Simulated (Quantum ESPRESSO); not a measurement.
# Si (P6/mmm) in Quantum ESPRESSO: a series of runs, part 3 of 3

Quantum ESPRESSO 7.5. The steps go on from the part before.

## 5. Phonons, BLYP

Contents of pw.in:

```
&CONTROL
  calculation = 'scf'
  prefix = 'pwscf'
  outdir = './tmp'
  pseudo_dir = './pseudo'
  tprnfor = .true.
  tstress = .true.
  disk_io = 'low'
/
&SYSTEM
  ibrav = 0
  celldm(1) = 8
  nat = 1
  ntyp = 1
  ecutwfc = 45
  ecutrho = 360
  nbnd = 7
  input_dft = 'blyp'
  occupations = 'smearing'
  smearing = 'mv'
  degauss = 0.01469973
/
&ELECTRONS
  conv_thr = 2d-10
  electron_maxstep = 120
  mixing_beta = 0.5
/
ATOMIC_SPECIES
Si    28.0850 si_pbe_v1.uspp.F.UPF
CELL_PARAMETERS alat
  0.6190135272521   0.0000000000000   0.0000000000000
 -0.3095067636379   0.5360814398846   0.0000000000000
  0.0000000000000   0.0000000000000   0.5825917904211
ATOMIC_POSITIONS crystal
Si     0.0000000000    0.0000000000    0.0000000000
K_POINTS automatic
10 10 9 0 0 0
```

Contents of relax.in:

```
&CONTROL
  calculation = 'vc-relax'
  prefix = 'pwscf'
  outdir = './tmp'
  pseudo_dir = './pseudo'
  tprnfor = .true.
  tstress = .true.
  disk_io = 'low'
  nstep = 40
  forc_conv_thr = 0.0001
  etot_conv_thr = 1d-06
/
&SYSTEM
  ibrav = 0
  celldm(1) = 8
  nat = 1
  ntyp = 1
  ecutwfc = 45
  ecutrho = 360
  nbnd = 7
  input_dft = 'blyp'
  occupations = 'smearing'
  smearing = 'mv'
  degauss = 0.01469973
/
&ELECTRONS
  conv_thr = 2d-10
  electron_maxstep = 120
  mixing_beta = 0.5
/
&IONS
  ion_dynamics = 'bfgs'
/
&CELL
  cell_dynamics = 'bfgs'
  press = 0
  press_conv_thr = 0.2
/
ATOMIC_SPECIES
Si    28.0850 si_pbe_v1.uspp.F.UPF
CELL_PARAMETERS alat
  0.6190135272521   0.0000000000000   0.0000000000000
 -0.3095067636379   0.5360814398846   0.0000000000000
  0.0000000000000   0.0000000000000   0.5825917904211
ATOMIC_POSITIONS crystal
Si     0.0000000000    0.0000000000    0.0000000000
K_POINTS automatic
10 10 9 0 0 0
```

Contents of scf2.in:

```
&CONTROL
  calculation = 'scf'
  prefix = 'pwscf'
  outdir = './tmp'
  pseudo_dir = './pseudo'
  tprnfor = .true.
  tstress = .true.
  disk_io = 'low'
/
&SYSTEM
  ibrav = 0
  celldm(1) = 8
  nat = 1
  ntyp = 1
  ecutwfc = 45
  ecutrho = 360
  nbnd = 7
  input_dft = 'blyp'
  occupations = 'smearing'
  smearing = 'mv'
  degauss = 0.01469973
/
&ELECTRONS
  conv_thr = 1d-13
  electron_maxstep = 120
  mixing_beta = 0.5
  startingpot = 'file'
  startingwfc = 'file'
/
ATOMIC_SPECIES
Si    28.0850 si_pbe_v1.uspp.F.UPF
CELL_PARAMETERS alat
  0.6556388802582   0.0000000000068   0.0000000000000
 -0.3278194401350   0.5677999260090   0.0000000000000
  0.0000000000000   0.0000000000000   0.5878891241965
ATOMIC_POSITIONS crystal
Si     0.0000000000    0.0000000000    0.0000000000
K_POINTS automatic
10 10 9 0 0 0
```

Contents of ph.in:

```
phonons of Si
&INPUTPH
  prefix = 'pwscf'
  outdir = './tmp'
  tr2_ph = 1d-18
  fildyn = 'dyn'
  niter_ph = 90
  alpha_mix(1) = 0.4
/
0.5084099545 0.8805918723 0.8505005101
```

Potentials or basis: GBRV 1.5 PBE.

Run with:

```bash
$ OMP_NUM_THREADS=1 pw.x -in pw.in > pw.out
$ OMP_NUM_THREADS=1 pw.x -in relax.in > relax.out
$ OMP_NUM_THREADS=1 pw.x -in scf2.in > scf2.out
$ OMP_NUM_THREADS=1 ph.x -in ph.in > ph.out
```

pw.out:

```text
This program is part of the open-source Quantum ESPRESSO suite
     for quantum simulation of materials; please cite
         "P. Giannozzi et al., J. Phys.:Condens. Matter 21 395502 (2009);
         "P. Giannozzi et al., J. Phys.:Condens. Matter 29 465901 (2017);
         "P. Giannozzi et al., J. Chem. Phys. 152 154105 (2020);
     in publications or presentations arising from this work. More details at

     IMPORTANT: XC functional enforced from input :
     Exchange-correlation= BLYP
                           (   1   3   1   3   0   0   0)
     Any further DFT definition will be discarded
     Please, verify this is what you really want

     Message from routine setup:
     using ibrav=0 with symmetry is DISCOURAGED, use correct ibrav instead

     G-vector sticks info
     --------------------
     sticks:   dense  smooth     PW     G-vecs:    dense   smooth      PW
     Sum         595     301     97                11351     4039     743

     Using Slab Decomposition

     bravais-lattice index     =            0
     lattice parameter (alat)  =       8.0000  a.u.
     unit-cell volume          =      98.9841 (a.u.)^3
     number of atoms/cell      =            1
     number of atomic types    =            1
     number of electrons       =         4.00
     number of Kohn-Sham states=            7
     kinetic-energy cutoff     =      45.0000  Ry
     charge density cutoff     =     360.0000  Ry
     scf convergence threshold =      2.0E-10
     mixing beta               =       0.5000
     number of iterations used =            8  plain     mixing
     Exchange-correlation= BLYP
                           (   1   3   1   3   0   0   0)
[... 110 lines left out ...]

     Dense  grid:    11351 G-vectors     FFT dimensions: (  30,  30,  30)

     Smooth grid:     4039 G-vectors     FFT dimensions: (  24,  24,  20)

     Initial potential from superposition of free atoms

     starting charge       3.9993, renormalised to       4.0000
     Starting wfcs are    4 randomized atomic wfcs +    3 random wfcs

     Self-consistent Calculation

     iteration #  1     ecut=    45.00 Ry     beta= 0.50
     Davidson diagonalization with overlap
     ethr =  1.00E-02,  avg # of iterations =  5.8

     Threshold (ethr) on eigenvalues was too large:
     Diagonalizing with lowered threshold

     Davidson diagonalization with overlap
     ethr =  1.02E-04,  avg # of iterations =  2.8

     total energy              =      -9.47541607 Ry
     estimated scf accuracy    <       0.00407210 Ry
[... 36 lines left out ...]
     iteration #  7     ecut=    45.00 Ry     beta= 0.50
     Davidson diagonalization with overlap
     ethr =  6.52E-12,  avg # of iterations =  3.0

     End of self-consistent calculation

          k = 0.0000 0.0000 0.0000 (   513 PWs)   bands (ev):

    -3.3712  18.1503  18.7063  20.9511  20.9511  23.0317  23.0317

          k = 0.0000 0.0000 0.1907 (   490 PWs)   bands (ev):
[... 271 lines left out ...]
          k = 0.4846 0.8394 0.7629 (   501 PWs)   bands (ev):

     8.0446   9.5068  10.6158  12.3375  14.8408  16.2615  31.8147

     the Fermi energy is    10.7123 ev

!    total energy              =      -9.47616022 Ry
     estimated scf accuracy    <          4.3E-11 Ry
     smearing contrib. (-TS)   =      -0.00003100 Ry
     internal energy E=F+TS    =      -9.47612922 Ry

     The total energy is F=E-TS. E is the sum of the following terms:
     one-electron contribution =       4.59818229 Ry
     hartree contribution      =       0.09431834 Ry
     xc contribution           =      -4.27447992 Ry
     ewald contribution        =      -9.89414993 Ry

     convergence has been achieved in   7 iterations

     Forces acting on atoms (cartesian axes, Ry/au):

     atom    1 type  1   force =     0.00000000    0.00000000    0.00000000

     Total force =     0.000000     Total SCF correction =     0.000000

     Computing stress (Cartesian axis) and pressure

          total   stress  (Ry/bohr**3)                   (kbar)     P=      119.90
   0.00106771   0.00000000  -0.00000000          157.07        0.00       -0.00
   0.00000000   0.00106771  -0.00000000            0.00      157.07       -0.00
   0.00000000   0.00000000   0.00030970            0.00        0.00       45.56

=------------------------------------------------------------------------------=
   JOB DONE.
=------------------------------------------------------------------------------=
```

scf2.out:

```text
This program is part of the open-source Quantum ESPRESSO suite
     for quantum simulation of materials; please cite
         "P. Giannozzi et al., J. Phys.:Condens. Matter 21 395502 (2009);
         "P. Giannozzi et al., J. Phys.:Condens. Matter 29 465901 (2017);
         "P. Giannozzi et al., J. Chem. Phys. 152 154105 (2020);
[... 470 lines left out ...]
   0.00000000   0.00000002   0.00000000            0.00        0.00        0.00
   0.00000000   0.00000000   0.00000032            0.00        0.00        0.05

=------------------------------------------------------------------------------=
   JOB DONE.
=------------------------------------------------------------------------------=
```

Results:

```yaml
Free_energy: -129.0149 eV
Relaxed_volume: 16.60 Å³/atom
Relaxed_cell: a = 2.776 Å, b = 2.776 Å, c = 2.489 Å, α = 90.00°, β = 90.00°, γ = 120.00°
Space_group_after_relaxing_to_0.05_Å: P6/mmm (No. 191)
Pressure_after_relaxing: 0.0 GPa
Band_gap_on_the_k_mesh: none (metal or under the smearing width)
Highest_phonon_frequency_at_the_q_point_run: 369 cm⁻¹
```

Step by step:
```tsv
step	energy change (eV)	largest force (eV/Å)	pressure (GPa)	volume (Å³)
1	0.0000	0.0000	11.99	14.67
2	-0.0603	0.0000	5.29	15.58
3	-0.0849	0.0000	0.72	16.46
4	-0.0852	0.0000	0.20	16.57
5	-0.0852	0.0000	0.01	16.60
6	-0.0852	0.0000	0.00	16.60
```

Final structure:
```
CELL_PARAMETERS angstrom
2.77559 0.00000 0.00000
-1.38780 2.40373 0.00000
0.00000 0.00000 2.48878
ATOMIC_POSITIONS crystal
Si 0.00000 0.00000 0.00000
```

Levels at points of the mesh, in eV from the Fermi level:
| k point | band 1 | band 2 | band 3 | band 4 | band 5 | band 6 | band 7 |
| --- | --- | --- | --- | --- | --- | --- | --- |
| (0.00, 0.00, 0.00) | -13.06 | 7.65 | 8.10 | 8.10 | 8.50 | 11.35 | 11.35 |
| (0.00, -0.50, 0.00) | -7.79 | -5.99 | 3.97 | 6.10 | 12.21 | 15.68 | 15.69 |

Phonon frequencies in cm⁻¹ (negative: imaginary):
```tsv
q point	frequencies
(0.333, 0.333, 0.500)	162 162 369
```

Phonon modes at q = (0.333, 0.333, 0.500) in reciprocal lattice units:
| mode | symmetry | cm⁻¹ |
| --- | --- | --- |
| 1 | E' | 162 |
| 2 | E' | 162 |
| 3 | A''2 | 369 |

Caveat: the mesh is thin for the phonons of a metal; the potentials were made for another functional, which shifts forces and pressure; the q point doesn't lie on the k mesh, which can shift a metal's frequencies strongly unless the mesh is converged.

## 6. Phonons, vdW-DF-cx

pw.in, as its differences from that of step 5:

```diff
@@ -17,3 +17,3 @@
   nbnd = 7
-  input_dft = 'blyp'
+  input_dft = 'vdw-df-cx'
   occupations = 'smearing'
```

relax.in, as its differences from that of step 5:

```diff
@@ -20,3 +20,3 @@
   nbnd = 7
-  input_dft = 'blyp'
+  input_dft = 'vdw-df-cx'
   occupations = 'smearing'
```

scf2.in, as its differences from that of step 5:

```diff
@@ -17,3 +17,3 @@
   nbnd = 7
-  input_dft = 'blyp'
+  input_dft = 'vdw-df-cx'
   occupations = 'smearing'
@@ -32,5 +32,5 @@
 CELL_PARAMETERS alat
-  0.6556388802582   0.0000000000068   0.0000000000000
- -0.3278194401350   0.5677999260090   0.0000000000000
-  0.0000000000000   0.0000000000000   0.5878891241965
+  0.6345595803931   0.0000000000136   0.0000000000000
+ -0.3172797902084   0.5495447168284   0.0000000000000
+  0.0000000000000   0.0000000000000   0.5757112610587
 ATOMIC_POSITIONS crystal
```

ph.in, as its differences from that of step 5:

```diff
@@ -9,2 +9,2 @@
 /
-0.5084099545 0.8805918723 0.8505005101
+0.5252987168 0.9098440666 0.8684909152
```

Potentials or basis: GBRV 1.5 PBE.

Run with:

```bash
$ OMP_NUM_THREADS=1 pw.x -in pw.in > pw.out
$ OMP_NUM_THREADS=1 pw.x -in relax.in > relax.out
$ OMP_NUM_THREADS=1 pw.x -in scf2.in > scf2.out
$ OMP_NUM_THREADS=1 ph.x -in ph.in > ph.out
```

pw.out:

```text
This program is part of the open-source Quantum ESPRESSO suite
     for quantum simulation of materials; please cite
         "P. Giannozzi et al., J. Phys.:Condens. Matter 21 395502 (2009);
         "P. Giannozzi et al., J. Phys.:Condens. Matter 29 465901 (2017);
         "P. Giannozzi et al., J. Chem. Phys. 152 154105 (2020);
     in publications or presentations arising from this work. More details at

     IMPORTANT: XC functional enforced from input :
     Exchange-correlation= VDW-DF-CX
                           (   1   4  27   0   1   0   0)
     Any further DFT definition will be discarded
     Please, verify this is what you really want

     Message from routine setup:
     using ibrav=0 with symmetry is DISCOURAGED, use correct ibrav instead

     G-vector sticks info
     --------------------
     sticks:   dense  smooth     PW     G-vecs:    dense   smooth      PW
     Sum         595     301     97                11351     4039     743

     Using Slab Decomposition

     bravais-lattice index     =            0
     lattice parameter (alat)  =       8.0000  a.u.
     unit-cell volume          =      98.9841 (a.u.)^3
     number of atoms/cell      =            1
     number of atomic types    =            1
     number of electrons       =         4.00
     number of Kohn-Sham states=            7
     kinetic-energy cutoff     =      45.0000  Ry
     charge density cutoff     =     360.0000  Ry
     scf convergence threshold =      2.0E-10
     mixing beta               =       0.5000
     number of iterations used =            8  plain     mixing
     Exchange-correlation= VDW-DF-CX
[... 149 lines left out ...]
     %    use with input_dft = 'vdW-DF2-br0' and 'vdW-DF2-ahbr'             %
     %                                                                      %
     %%%%%%%%%%%%%%%%%%%%%%%%%%%%%%%%%%%%%%%%%%%%%%%%%%%%%%%%%%%%%%%%%%%%%%%%

     Starting wfcs are    4 randomized atomic wfcs +    3 random wfcs

     Self-consistent Calculation

     iteration #  1     ecut=    45.00 Ry     beta= 0.50
     Davidson diagonalization with overlap
     ethr =  1.00E-02,  avg # of iterations =  5.7

     Threshold (ethr) on eigenvalues was too large:
     Diagonalizing with lowered threshold

     Davidson diagonalization with overlap
     ethr =  1.06E-04,  avg # of iterations =  2.7

     total energy              =      -9.57814662 Ry
     estimated scf accuracy    <       0.00419755 Ry
[... 29 lines left out ...]
     iteration #  6     ecut=    45.00 Ry     beta= 0.50
     Davidson diagonalization with overlap
     ethr =  1.76E-10,  avg # of iterations =  1.6

     End of self-consistent calculation

          k = 0.0000 0.0000 0.0000 (   513 PWs)   bands (ev):

    -3.9569  17.6720  18.1819  20.5332  20.5332  22.4433  22.4433

          k = 0.0000 0.0000 0.1907 (   490 PWs)   bands (ev):
[... 271 lines left out ...]
          k = 0.4846 0.8394 0.7629 (   501 PWs)   bands (ev):

     7.5395   9.0280  10.0834  11.9027  14.0698  15.4411  31.3836

     the Fermi energy is    10.1769 ev

!    total energy              =      -9.57836117 Ry
     estimated scf accuracy    <          4.3E-11 Ry
     smearing contrib. (-TS)   =      -0.00003043 Ry
     internal energy E=F+TS    =      -9.57833073 Ry

     The total energy is F=E-TS. E is the sum of the following terms:
     one-electron contribution =       4.59581805 Ry
     hartree contribution      =       0.08325069 Ry
     xc contribution           =      -4.36324955 Ry
     ewald contribution        =      -9.89414993 Ry

     convergence has been achieved in   6 iterations

     Forces acting on atoms (cartesian axes, Ry/au):

     atom    1 type  1   force =     0.00000000    0.00000000    0.00000000

     Total force =     0.000000     Total SCF correction =     0.000000

     Computing stress (Cartesian axis) and pressure

          total   stress  (Ry/bohr**3)                   (kbar)     P=       35.33
   0.00045874   0.00000000   0.00000000           67.48        0.00        0.00
   0.00000000   0.00045874   0.00000000            0.00       67.48        0.00
   0.00000000   0.00000000  -0.00019689            0.00        0.00      -28.96

=------------------------------------------------------------------------------=
   JOB DONE.
=------------------------------------------------------------------------------=
```

scf2.out:

```text
This program is part of the open-source Quantum ESPRESSO suite
     for quantum simulation of materials; please cite
         "P. Giannozzi et al., J. Phys.:Condens. Matter 21 395502 (2009);
         "P. Giannozzi et al., J. Phys.:Condens. Matter 29 465901 (2017);
         "P. Giannozzi et al., J. Chem. Phys. 152 154105 (2020);
[... 503 lines left out ...]
  -0.00000000  -0.00000010   0.00000000           -0.00       -0.02        0.00
   0.00000000   0.00000000   0.00000018            0.00        0.00        0.03

=------------------------------------------------------------------------------=
   JOB DONE.
=------------------------------------------------------------------------------=
```

What came out:

```
Free energy                                 : -130.3397 eV
Relaxed volume                              : 15.23 Å³/atom
Relaxed cell                                : a = 2.686 Å, b = 2.686 Å, c = 2.437 Å, α = 90.00°, β = 90.00°, γ = 120.00°
Space group after relaxing (to 0.05 Å)      : P6/mmm (No. 191)
Pressure after relaxing                     : 0.0 GPa
Band gap on the k mesh                      : none (metal or under the smearing width)
Highest phonon frequency at the q point run : 427 cm⁻¹
```

Step by step:
| step | energy change (eV) | largest force (eV/Å) | pressure (GPa) | volume (Å³) |
| --- | --- | --- | --- | --- |
| 1 | 0.0000 | 0.0000 | 3.53 | 14.67 |
| 2 | -0.0130 | 0.0000 | 1.71 | 14.93 |
| 3 | -0.0182 | 0.0000 | 0.15 | 15.25 |
| 4 | -0.0195 | 0.0000 | 0.20 | 15.20 |
| 5 | -0.0195 | 0.0000 | 0.07 | 15.22 |
| 6 | -0.0195 | 0.0000 | 0.01 | 15.23 |
| 7 | -0.0195 | 0.0000 | 0.00 | 15.23 |

Final structure:
```
Si
1.0
     2.68636    0.00000    0.00000
    -1.34318    2.32645    0.00000
     0.00000    0.00000    2.43723
Si
1
Direct
  0.00000 0.00000 0.00000
```

Phonon frequencies in cm⁻¹ (negative: imaginary):
| q point | frequencies |
| --- | --- |
| (0.333, 0.333, 0.500) | 225 225 427 |

Phonon modes at q = (0.333, 0.333, 0.500) in reciprocal lattice units:
| mode | symmetry | cm⁻¹ |
| --- | --- | --- |
| 1 | E' | 225 |
| 2 | E' | 225 |
| 3 | A''2 | 427 |

Caveat: the mesh is thin for the phonons of a metal; the potentials were made for another functional, which shifts forces and pressure; the q point doesn't lie on the k mesh, which can shift a metal's frequencies strongly unless the mesh is converged.

## 7. Overview

```tsv
level	potentials or basis	form of the LDA correlation	gap on the mesh (eV)	pressure (GPa)
LDA	GBRV 1.5 LDA	PZ81	none	0.0
PW91	GBRV 1.5 PBE	-	none	0.0
WC	GBRV 1.5 PBE	-	none	0.0
BLYP	GBRV 1.5 PBE	-	none	0.0
vdW-DF-cx	GBRV 1.5 PBE	-	none	0.0
```

Alike in all rows: task phonons; no spin polarisation; cell relaxed; k mesh 10 × 10 × 9; cutoff (eV) 612; smearing cold 0.2 eV.

Caveats: the mesh is thin for the phonons of a metal; the q point doesn't lie on the k mesh, which can shift a metal's frequencies strongly unless the mesh is converged; the potentials were made for another functional, which shifts forces and pressure (some runs).

Total energies depend on the potentials used, so only differences within one code and one set of settings carry meaning.
